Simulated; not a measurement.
# ZrGeSe under strain

All numbers below come from an electronic-structure code, DFT PBEsol, scalar-relativistic, plane waves, PAW. Settings: 420 eV cutoff, 10×10×4 k-mesh, Gaussian smearing of 0.10 eV, no spin polarisation.

Reference structure (relaxed):

```
CELL_PARAMETERS angstrom
3.68056 0.00000 0.00000
0.00000 3.68056 0.00000
0.00000 0.00000 8.26831
ATOMIC_POSITIONS crystal
Zr 0.00000 0.50000 0.26310
Zr 0.50000 0.00000 0.73690
Ge 0.00000 0.00000 0.00000
Ge 0.50000 0.50000 0.00000
Se 0.00000 0.50000 0.61995
Se 0.50000 0.00000 0.38005
```

Deformation: c alone is stretched, the rest of the cell is held and the atoms relax, all within the symmetry that the strain leaves. Energies are extrapolated to zero smearing.

(1) Give the structure at -1.5 %.

Results:

(1)
```
CELL_PARAMETERS angstrom
3.68056 0.00000 0.00000
0.00000 3.68056 0.00000
0.00000 0.00000 8.14428
ATOMIC_POSITIONS crystal
Zr 0.00000 0.50000 0.26459
Zr 0.50000 0.00000 0.73541
Ge 0.00000 0.00000 0.00000
Ge 0.50000 0.50000 0.00000
Se 0.00000 0.50000 0.61951
Se 0.50000 0.00000 0.38049
```
Space group P4/nmm (129), 2.7 meV/atom over the relaxed crystal.

Wall-clock times with 6 atoms in the input, where recorded: PBEsol single point, 23 s on one thread of Arm Neoverse V1; PBEsol relaxation (6 runs), 59 to 90 s each on one thread of AMD EPYC 7R43 (Zen 3). Each time covers all that its run computed. The hosts were shared with other jobs. The program was a development build.
